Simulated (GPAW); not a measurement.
Runs of GPAW 26.7.0 on MnS. It takes space group F-43m (No. 216, cubic). The conventional cell has a = 4.947 Å, b = 4.947 Å, c = 4.947 Å, α = 90.00°, β = 90.00°, γ = 90.00°. Mn (site symmetry -43m) has 4 S at 2.14 Å as nearest neighbours. S (site symmetry -43m) has 4 Mn at 2.14 Å as nearest neighbours. The cell is a database's computed one.

```tsv
task	level	potentials or basis	spin	U	cell	smearing	optimizer	fmax	max steps	convergence	target pressure	gap on the mesh (eV)	pressure (GPa)	moment (μB)	relaxed volume (Å³/atom)
electron localisation function	r2SCAN+D3(BJ)+U	GPAW PAW data sets (gpaw-data 1.2.1), pw	collinear, zero start	Mn d U = 4 eV	as given	improved-tetrahedron-method	-	-	-	-	-	none	(d)	0.00	-
relaxation of cell and atoms	PBEsol+D3(BJ)	PAW data sets generated in the run's folder for this functional, pw	collinear, ferromagnetic start	-	relaxed	fermi-dirac 0.05 eV	FIRE	0.05 eV/Å	40	density=1e-05 forces=0.0001	-	none	0.2	0.15	14.42
single point	PBE	GPAW PAW data sets (gpaw-data 1.2.1), pw	collinear, ferromagnetic start	-	as given	gaussian 0.03 eV	-	-	-	-	-	none	3.7	0.09	-
single point	PBE	GPAW PAW data sets (gpaw-data 1.2.1), pw	collinear, ferromagnetic start	-	as given	gaussian 0.029 eV	-	-	-	-	-	none	3.8	(b)	-
relaxation of cell and atoms	PBEsol+D4	PAW data sets generated in the run's folder for this functional, pw	collinear, ferromagnetic start	-	relaxed	fermi-dirac 0.05 eV	FIRE	0.02 eV/Å	60	density=1e-05 forces=0.0001	-	none	0.2	0.17	(c)
relaxation of cell and atoms	PBE+D4	GPAW PAW data sets (gpaw-data 1.2.1), pw	collinear, ferromagnetic start	-	relaxed to 5 GPa	fermi-dirac 0.05 eV	FIRE	0.02 eV/Å	100	density=1e-05 forces=0.0001	5 GPa	none	5.1	(a)	-
single point	PBE	GPAW PAW data sets (gpaw-data 1.2.1), pw	collinear, ferromagnetic start	-	as given	gaussian 0.05 eV	-	-	-	-	-	none	3.8	0.23	-
single point	PBEsol+D4+U	PAW data sets generated in the run's folder for this functional, pw	collinear, ferromagnetic start	Mn d U = 4.5 eV	as given	fermi-dirac 0.1 eV	-	-	-	-	-	none	50.8	4.55	-
```

Alike in all rows: k mesh 9 × 9 × 9; cutoff (eV) 600.

Problem. Estimate the missing entries.

Solution. (a) 0.16; (b) 0.22; (c) 14.60; (d) 13.6.

Caveats: the moment fell far below its start of 4 μB, so a state of higher moment may lie lower in energy (some runs); semilocal functionals often make such compounds metallic where correlation or magnetic order opens a gap, which also shifts bond lengths (some runs); pairwise dispersion overbinds metals, which lowers pressure and volume (some runs); each step starts from the last one's moments, so a moment once lost doesn't come back (some runs); the real-space grid changes only in steps as the cell moves (some runs); the run has no moments, though such compounds are often magnetic (some runs); a magnetic state may lie lower (some runs).

A gap of «none» marks a metal or a gap under the smearing width.

Timing: 8 timed runs behind this (inputs of 2 atoms) needed 31 s to 8.1 min of wall time each (median 86 s), on one thread of Arm Neoverse V1. Among them: PBEsol+D4+U single point, 31 s; PBE single point (3 runs), 55 to 72 s each; PBEsol+D3(BJ) cell relaxation, 2.5 min; PBEsol+D4 cell relaxation, 4.9 min; PBE+D4 cell relaxation, 8.1 min. The times give a sense of scale, and aren't a controlled comparison. The hosts were shared, so the times are rough.
